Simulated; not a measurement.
# HgPt: one input, then a changed one

The cell comes from COD entry 1523215, which wasn't checked; take it as a given geometry.

First run: DFT, PBE, all-electron LAPW, scalar-relativistic.

Command: `dft run input.yaml --threads 1 --pin off --max-ram 2048MiB --backend cpu --events-out ev --progress --plain --runs-dir out` The run took about 120 s on 1 thread of a shared machine.

```yaml
crystal:
  lattice:
    - [2.971, 0.0, 0.0]
    - [0.0, 2.971, 0.0]
    - [0.0, 0.0, 3.825]
  atoms:
    - { symbol: Hg, position: [0.0, 0.0, 0.0] }
    - { symbol: Pt, position: [0.5, 0.5, 0.5] }
kpoints:
  mp_grid: { grid: [12, 12, 10] }
  band_path:
    path:
      - [0.0, 0.0, 0.0]
      - [0.0, 0.5, 0.0]
      - [0.5, 0.5, 0.0]
      - [0.0, 0.0, 0.0]
      - [0.0, 0.0, 0.5]
      - [0.0, 0.5, 0.5]
      - [0.5, 0.5, 0.5]
      - [0.0, 0.0, 0.5]
      - [0.0, 0.5, 0.0]
    npoints: 8
scf:
  occupations: { method: fermi_dirac, width: 0.03 }
hamiltonian:
  xc: pbe
  pseudopotentials: { kind: all_electron, lapw: { basis_error: 0.0005 } }
output:
  forces: true
  stress: true
  eigenvalues: true
  populations: true
  dos: { projected: true, de: 0.2, e_range: [-14, 8] }
```

Result: converged; pressure 11.91 GPa; no gap on the k mesh; 8 SCF iterations.

No spin–orbit coupling, which matters for the heavy atoms here.

A second input differs as follows:

```diff
@@ -23,6 +23,7 @@
 scf:
   occupations: { method: fermi_dirac, width: 0.03 }
+  max_iter: 60
 hamiltonian:
-  xc: pbe
+  xc: lda+u
   pseudopotentials: { kind: all_electron, lapw: { basis_error: 0.0005 } }
 output:
@@ -31,4 +32,3 @@
   eigenvalues: true
   populations: true
-  dos: { projected: true, de: 0.2, e_range: [-14, 8] }
```

Problem. What is wrong with it, and what does the program do?

Solution. The fault is an unknown functional. The run refused before any iteration. The log ends:
```
26 | hamiltonian:
27 |   xc: lda+u
   |       ^ hamiltonian.xc: unknown variant `lda+u`, expected one of `lda`, `lda-pw`, `pw92`, `pbe`, `pbesol`, `rpbe`, `revpbe`, `blyp`, `pbe0`, `revpbe0`, `b3lyp`, `b3lyp5`, `hse06`, `wpbeh`, `hiss`, `lc_wpbe`, `cam_b3lyp`, `hf`, `r2scan`, `r2scanh`, `r2scan0`, `r2scan50`
28 |   pseudopotentials: { kind: all_electron, lapw: { basis_error: 0.0005 }…
29 | output:
   |
```
